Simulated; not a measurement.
The system is PbS.

```
Pb S
1.0
     2.07995   -5.99130    0.00000
     2.07995    5.99130    0.00000
     0.00000    0.00000    4.27932
Pb S
2 2
Direct
  0.13056 0.86944 0.25000
  0.86944 0.13056 0.75000
  0.35480 0.64520 0.25000
  0.64520 0.35480 0.75000
```

Measurements of this composition are mostly on another form, of space group No. 225.

```yaml
Program: an electronic-structure code
Task: relaxation of cell and atoms
Functional: BLYP
Potentials_or_basis: built-in PAW
Cutoff: "420 eV (not typed: the program's choice for these potentials)"
k_mesh: 7 × 7 × 6
Occupations: fermi-dirac, width 0.05 eV
Spin: no spin polarisation
```

At the start: volume 26.66 Å³/atom.

How do energy, volume and symmetry change on relaxing?

It ends after 28 steps and the volume is 46.67 Å³/atom (+75.0 %); space group Cmcm (No. 63, to 0.05 Å).

The path:
| step | energy change (eV) | largest force (eV/Å) | volume (Å³) |
| --- | --- | --- | --- |
| 1 | 0.0000 | 0.2230 | 106.65 |
| 2 | -0.1472 | 0.2426 | 120.89 |
| 3 | -0.1751 | 0.1129 | 123.12 |
| 4 | -0.1883 | 0.0540 | 124.26 |
| 5 | -0.1961 | 0.0352 | 127.37 |
| 6 | -0.1984 | 0.0057 | 130.63 |
| 7 | -0.1984 | 0.0006 | 130.88 |
| 8 | -0.2054 | 0.0026 | 130.88 |
| 9 | -0.2087 | 0.0144 | 134.04 |
| 10 | -0.2129 | 0.0105 | 139.66 |
| 11 | -0.2141 | 0.1099 | 144.54 |
| 12 | -0.2170 | 0.0377 | 149.58 |
| 13 | -0.2174 | 0.0111 | 149.72 |
| 14 | -0.2174 | 0.0002 | 149.99 |
| 15 | -0.2216 | 0.0009 | 149.99 |
| 16 | -0.2243 | 0.0399 | 155.34 |
| 17 | -0.2269 | 0.0318 | 161.01 |
| 18 | -0.2285 | 0.0210 | 166.64 |
| 19 | -0.2285 | 0.0165 | 169.49 |
| 20 | -0.2286 | 0.0001 | 169.28 |
| 21 | -0.2313 | 0.0005 | 169.28 |
| 22 | -0.2318 | 0.0003 | 171.08 |
| 23 | -0.2326 | 0.0100 | 175.22 |
| 24 | -0.2333 | 0.0221 | 180.75 |
| 25 | -0.2334 | 0.0256 | 186.24 |
| 26 | -0.2335 | 0.0075 | 186.04 |
| 27 | -0.2335 | 0.0022 | 186.69 |
| 28 | -0.2350 | 0.0022 | 186.69 |

Final structure:
```
Pb S
1.0
     2.17275   -9.88570    0.00000
     2.17275    9.88570    0.00000
     0.00000    0.00000    4.34577
Pb S
2 2
Direct
  0.17816 0.82184 0.25000
  0.82184 0.17816 0.75000
  0.31617 0.68383 0.25000
  0.68383 0.31617 0.75000
```

Caveat: the volume moved by over 15 %; the plane-wave basis is chosen anew once the cell has moved, so the energies of steps on either side of that aren't comparable; the PAW data sets come from PBE, with cores solved anew for the run's functional, which leaves a small shift of forces and pressure.

Cost: the BLYP cell relaxation behind this (4 atoms in its input) took 2.5 min (wall time) on 2 threads of Arm Neoverse V1, with a peak memory of 0.63 GiB. Command: `dft run input.yaml --threads 2 --pin off --max-ram 5120MiB --backend cpu --events-out ev --progress --plain --runs-dir out`. The host was shared with other jobs. The program was a development build.
